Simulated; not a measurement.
Here is an input file for Na3N (distorted cell). Write the same calculation for the Python package.

```yaml
crystal:
  lattice:
    - [-0.08236, 3.10146, 3.13328]
    - [3.11079, -0.01323, 3.06415]
    - [3.11576, 3.03729, -0.0182]
  atoms:
    - { symbol: Na, position: [0.49956, 0.50681, 0.49113] }
    - { symbol: Na, position: [0.75595, 0.7528, 0.7498] }
    - { symbol: Na, position: [0.26048, 0.25174, 0.2429] }
    - { symbol: "N", position: [0.00549, 0.99815, 0.0042] }
kpoints:
  mp_grid: { grid: [3, 3, 3] }
hamiltonian:
  xc: pbesol
scf:
  convergence: { dr2_threshold: 1.0e-07 }
  occupations: { method: cold, width: 0.01 }
output:
  write_density: true
  volumetric_format: npy
  elf: true
  bader: true
  dos: { de: 0.1, method: tetrahedron, nscf_kmesh: { kspacing: 0.24 } }
  eigenvalues: true
```

Launched from the shell:
```console
$ dft run input.yaml --threads 1 --pin off --max-ram 3072MiB --backend cpu --events-out ev --progress --plain --runs-dir out
Engine: dft, aarch64-unknown-linux-gnu
Pseudopotentials: kind: paw
Pseudopotential: Na, paw, valence charge 9, recommended cutoff 420 eV (normal), Na.paw
Pseudopotential: N, paw, valence charge 5, recommended cutoff 420 eV (normal), N.paw
Functional definition: PBEsol
  exchange = pbesol_x
  correlation = pbesol_c
Crystal: 4 atoms, lattice volume = 60.286 Å³
Basis set: ecut = 420 eV, 1193 PW (Γ)
Bands: 20, of which v1, the nominal top of the filled ones, is band 16 counted from 1 (15 counted from 0)
Symmetry: 1 space group operations
Space group: P1 (ITA 1), of the structure as read, at distance tolerance 3.9e-5 Å
k-points: 14 of 27 (time reversal used)
Non-local potential: Na, projectors of the file, l = 0: 3, l = 1: 2, l = 2: 1
Non-local potential: N, projectors of the file, l = 0: 2, l = 1: 2, l = 2: 1
PAW form: soft (Blöchl's): semilocal exchange-correlation on the pseudo side does not see the compensation charge
PAW frozen core: Na, regenerated for the run's functional, and the local potential with it (the file was generated under x = pbe(κ = 0.804, μ = 0.2195149727645171), c = pbe(β = 0.06672455060314922))
PAW frozen core: N, regenerated for the run's functional, and the local potential with it (the file was generated under x = pbe(κ = 0.804, μ = 0.2195149727645171), c = pbe(β = 0.06672455060314922))
PAW one-centre angular grid: Na, 110 points (default); XC on 64 Gauss nodes
PAW one-centre angular grid: N, 110 points (default); XC on 64 Gauss nodes
Initial density: superposition of atomic densities (neutral atoms: chi_scale 0, normalization atom), corrected by the library's trained network
Initial wavefunctions: pseudopotential atomic-orbital guess
Functional: x = pbesol(κ = 0.804, μ = 0.12345679012345678), c = pbesol(β = 0.046)
SCF iter   1: F=—  HF=-4804.217663 eV  |F-HF|=—  |Δ(HF+E_count)|=         —  Δρ=6.08e-3  dr2=1.88e-2  ethr=1.77e-3  ⟨swp⟩=5.9  Hψ=1185  notcnv=0
preconditioner: auto → Kerker (q_TF=auto, 2.455 Å⁻¹)  [metal: Δε(μ)=0.006 eV  Ē_g=8.341 eV  σ=0.010 eV  W_gap=0.41  n_scr=14 (ndim 8)  ℏωp=13.5 eV  f_vac=0.000  D(μ)=9.80/eV (n_scr^D=168)]
SCF iter   2: F=—  HF=-4804.211173 eV  |F-HF|=—  |Δ(HF+E_count)|=   6.49e-3  S|Δr|=    0.00e0  Δρ=1.83e-3  dr2=1.23e-3  ethr=5.87e-5  ⟨swp⟩=2.4  Hψ=559  notcnv=0
SCF iter   3: F=—  HF=-4804.210860 eV  |F-HF|=—  |Δ(HF+E_count)|=   3.13e-4  S|Δr|=    0.00e0  Δρ=9.67e-4  dr2=4.04e-4  ethr=3.86e-6  ⟨swp⟩=2.1  Hψ=482  notcnv=0
SCF iter   4: F=—  HF=-4804.210838 eV  |F-HF|=—  |Δ(HF+E_count)|=   2.21e-5  S|Δr|=    0.00e0  Δρ=7.03e-4  dr2=1.60e-4  ethr=1.26e-6  ⟨swp⟩=1.0  Hψ=280  notcnv=0
SCF iter   5: F=—  HF=-4804.210828 eV  |F-HF|=—  |Δ(HF+E_count)|=   1.03e-5  S|Δr|=    0.00e0  Δρ=3.23e-4  dr2=4.12e-5  ethr=4.99e-7  ⟨swp⟩=1.0  Hψ=280  notcnv=0
SCF iter   6: F=—  HF=-4804.210835 eV  |F-HF|=—  |Δ(HF+E_count)|=   7.50e-6  S|Δr|=    0.00e0  Δρ=6.56e-5  dr2=3.23e-6  ethr=1.29e-7  ⟨swp⟩=1.0  Hψ=280  notcnv=0
SCF iter   7: F=—  HF=-4804.210835 eV  |F-HF|=—  |Δ(HF+E_count)|=   2.41e-7  S|Δr|=    0.00e0  Δρ=1.99e-5  dr2=2.77e-7  ethr=1.01e-8  ⟨swp⟩=3.0  Hψ=437  notcnv=0
SCF iter   8: F=—  HF=-4804.210835 eV  |F-HF|=—  |Δ(HF+E_count)|=   2.65e-8  S|Δr|=    0.00e0  Δρ=4.59e-5  dr2=4.86e-7  ethr=3.13e-10  ⟨swp⟩=2.0  Hψ=561  notcnv=0
SCF iter   9: F=-4804.210835 eV  HF=-4804.210835 eV  |F-HF|=1.04e-8  |Δ(HF+E_count)|=   4.45e-8  S|Δr|=    0.00e0  Δρ=7.90e-6  dr2=1.80e-8  ethr=3.13e-10  ⟨swp⟩=1.0  Hψ=616  notcnv=0
SCF 1 converged in 9 iterations: F = -4804.210835 eV  dr2 = 1.80e-8
  greatest PAW one-centre occupation: 0.999 electrons in one spin orbital (limit 2), on the Na atom at site 1 (counted from 0), in its partial waves of l = 0
NSCF: frozen V_eff on 260 k-points
SCF converged after 9 iterations
Stability not checked: this state was not tested for a lower state beside it, because cold or Methfessel-Paxton smearing, or corrected tetrahedra, fill the levels in a way that the test cannot read (fill_not_monotonic; see scf.lower_state_search)
Free energy (F): -4804.210835 eV
Harris-Foulkes:  -4804.210835 eV  (|F-HF|=1.04e-8)
Internal energy: -4804.210594 eV  (E = F + TS)
E sigma→0 (E₀):  -4804.210755 eV
Entropy (-TS):   -0.000241 eV (-0.060 meV/atom)
Fermi energy:    5.092951 eV
Step filling:    the computed levels leave a gap of 0.0012 eV = 0.1 smearing widths at the electron count; against every level under it full and every level over it empty, smearing changes F+E_penalty+E_count by -0.202 meV and its σ→0 estimate by -0.121 meV
--- Per-component energies (eV) ---
  E_band       = -609.059854
  E_kinetic    = 486.980240
  E_local      = -3716.862877  (includes V_loc(G=0)·N_el)
  E_nonlocal   = 394.211390
  E_hartree    = 1292.518358
  E_xc         = -174.408800
  E_vxc        = -224.614472  (∫ρ·V_xc dr)
  E_paw        = -881.128673  (= ΣΔE_a)
  E_vpaw       = -133.813330  (= ΣTr[D̂ρ^β])
  E_aug_tail   = 0.000040  (compensation charges beyond the density's cutoff)
  E_ewald      = -2205.712452
  E_core_change = 0.192180  (= ΣΔE_core)
  E_smearing   = -0.000241  (= −TS)
  E_closure    = -0.000000  (closes the sum)
  Σ components = -4804.210835   (vs F -4804.210835, Δ=0.00e0)
--- Band table (eV; the first three rows and the last of 14) ---
  k-point 0: bands = ["-47.7807", "-46.4112", "-46.3877", "-19.9029", "-19.8884", "-19.8603", "-18.5605", "-18.5496", "-18.5358", "-18.4501", "-18.4476", "-18.4439", "-6.0545", "4.7113", "4.9997", "5.0910", "5.0921", "11.8113", "12.2557", "12.3565"]
  k-point 1: bands = ["-47.7794", "-46.4075", "-46.3926", "-19.9090", "-19.8946", "-19.8654", "-18.5315", "-18.5212", "-18.5122", "-18.4918", "-18.4694", "-18.4669", "-5.8549", "3.0974", "4.9046", "4.9462", "7.2113", "10.1760", "11.2892", "11.4467"]
  k-point 2: bands = ["-47.7794", "-46.4075", "-46.3926", "-19.9087", "-19.8942", "-19.8662", "-18.5304", "-18.5243", "-18.5115", "-18.4895", "-18.4698", "-18.4675", "-5.8535", "3.1017", "4.8909", "4.9575", "7.2044", "10.1787", "11.2006", "11.5146"]
  k-point 13: bands = ["-47.7787", "-46.4055", "-46.3951", "-19.9074", "-19.8999", "-19.8710", "-18.5594", "-18.5328", "-18.5197", "-18.4776", "-18.4657", "-18.4401", "-5.7443", "3.4972", "3.7186", "4.7912", "8.5428", "9.3573", "10.5255", "11.8008"]
--- Bader charges: 4 sites ---
  site symbol  charge [e]  shift [e]
     0     Na      0.7018     0.0000
     1     Na      0.7116     0.0000
     2     Na      0.7117     0.0000
     3      N     -2.1251     0.0001
  estimated error of the sums over rays = 3.3e-4 e
```

The script, `scf_na3n.py`:
```python
"""SCF run for Na3N with displaced atoms."""

from pathlib import Path

import dft as az
from ase import Atoms
from ase.data import atomic_numbers
import numpy as np
import pandas as pd
import spglib

atoms = Atoms(
    ["Na", "Na", "Na", "N"],
    scaled_positions=[
        (0.49956, 0.50681, 0.49113),
        (0.75595, 0.7528, 0.7498),
        (0.26048, 0.25174, 0.2429),
        (0.00549, 0.99815, 0.0042),
    ],
    cell=[
        (-0.08236, 3.10146, 3.13328),
        (3.11079, -0.01323, 3.06415),
        (3.11576, 3.03729, -0.0182),
    ],
    pbc=True,
)
structure = az.Crystal.from_ase(atoms)

# functional, basis and sampling
job = (
    structure.calculation()
    .functional(az.Functional.PBESOL)
    .kpoints(3, 3, 3)
    .occupations("Marzari-Vanderbilt", width=0.01)
    .scf(tolerance=1e-07)
    .density()
    .electron_localization_function()
    .output_files(volumetric_format="npy")
    .bader_charges()
    .density_of_states(energy_step=0.1, method="tetrahedron", nscf_kmesh_spacing=0.24)
    .band_table()
)
session = job.session()
planned = session.plan(threads=1)
out = planned.execute()
rep = out.report

n_atoms = len(rep["lattice"]["sites"])
print("F =", round(rep["free_energy_ev"], 4), "eV for", n_atoms, "atoms")
print("E(sigma -> 0) =", round(rep["energy_sigma0_ev"], 4), "eV, TS =", round(rep["entropy_ts_ev"], 5), "eV")
print("closed by", rep["closed_by"], "after", rep["n_iterations"], "iterations")

# ELF is 0.5 in a uniform gas and nears 1 where pairs localise
folder = Path(out.write_results("elf"))
elf = np.load(folder / "elf.npy")
peak = np.unravel_index(elf.argmax(), elf.shape)
print(f"largest ELF {elf.max():.3f} at grid fractions", np.round(np.array(peak) / elf.shape, 3))
for level in (0.2, 0.5, 0.7, 0.8, 0.9):
    print(f"share of the cell with ELF over {level}: {np.mean(elf > level):.3f}")

spg_cell = (out.lattice.cell_ang, [s.position_frac for s in out.lattice.sites], [atomic_numbers[s.symbol] for s in out.lattice.sites])
# the group found depends on the tolerance
found = spglib.get_symmetry_dataset(spg_cell, symprec=1e-3)
print(found.international, found.number, "point group", found.pointgroup)
for site, letter, group in zip(out.lattice.sites, found.wyckoffs, found.site_symmetry_symbols):
    print(f"  {site.symbol:2s} Wyckoff {letter}  site symmetry {group}")

basins = out.bader_charges()
frame = pd.DataFrame([(a.symbol, a.partial_charge_e, a.basin.volume_ang3) for a in basins.atoms], columns=["atom", "charge (e)", "volume (A^3)"])
print(frame.round(3).to_string())
print("sum of charges", round(frame["charge (e)"].sum(), 4), " sum of volumes", round(frame["volume (A^3)"].sum(), 3))

dos = out.density_of_states()
energy = np.asarray(dos.energies_ev) - dos.fermi_ev
top = min(levels[-1] for levels in rep["eigenvalues_ev"]) - dos.fermi_ev  # the computed bands end here
for spin, channel in enumerate(dos.channels):
    g = np.asarray(channel.g_bin_mean_per_ev)
    peak = np.where(np.abs(energy) < 8, g, 0).argmax()
    print(f"channel {spin}: g(E_F) = {np.interp(0.0, energy, g):.3f} states/eV, highest peak within 8 eV {g[peak]:.2f} at {energy[peak]:.2f} eV")
grid = np.arange(-8, min(8, top), 0.5)
columns = [grid] + [np.interp(grid, energy, ch.g_bin_mean_per_ev) for ch in dos.channels]
np.savetxt("dos_na3n.dat", np.column_stack(columns), fmt="%.3f", header="E-EF (eV), states/eV by channel")
```

Running `python scf_na3n.py` prints:
```text
DeckWarning: basis.ecutwfc = 420 eV, auto-derived from the records' recommended cutoffs: set by Na (normal level)
F = -4804.2108 eV for 4 atoms
E(sigma -> 0) = -4804.2108 eV, TS = 0.00024 eV
closed by deck_thresholds after 9 iterations
largest ELF 0.831 at grid fractions [0.9   0.9   0.033]
share of the cell with ELF over 0.2: 0.453
share of the cell with ELF over 0.5: 0.238
share of the cell with ELF over 0.7: 0.079
share of the cell with ELF over 0.8: 0.031
share of the cell with ELF over 0.9: 0.000
P1 1 point group 1
  Na Wyckoff a  site symmetry 1
  Na Wyckoff a  site symmetry 1
  Na Wyckoff a  site symmetry 1
  N  Wyckoff a  site symmetry 1
  atom  charge (e)  volume (A^3)
0   Na       0.702        10.616
1   Na       0.712         9.729
2   Na       0.712         9.722
3    N      -2.125        30.218
sum of charges 0.0  sum of volumes 60.286
channel 0: g(E_F) = 0.533 states/eV, highest peak within 8 eV 5.92 at -0.27 eV
```
(Warnings from the package without file and line.)

Notes:
- Absolute energies stand on the zero of these potentials, so only differences at equal settings mean something. A total without «per atom» is that of the cell as typed.
- Along an axis with an odd division the mesh misses the point at one half; a gap read on a finite mesh is an upper bound on this functional's gap.
- Cold and Methfessel-Paxton smearing aren't meant for a gap as narrow as their width.
- Bader volumes count only the part of each basin above a small density, so their sum can fall short of the cell.
- The gap on the mesh is very small: a semilocal functional closes or nearly closes the gap of many narrow semiconductors.
- Densities and potentials on the grid are those of the valence electrons, and inside the cores they hang on the potentials used.
- The cell is a database structure, distorted on purpose.
- The computed bands are complete only to about 6.4 eV above the Fermi level; beyond that the density of states is undercounted.
- It ran for 28 s on 1 thread of Arm Neoverse V2 (shared host), peak memory 0.49 GiB.

(Lines on the test bed's own set-up are left out of the output.)
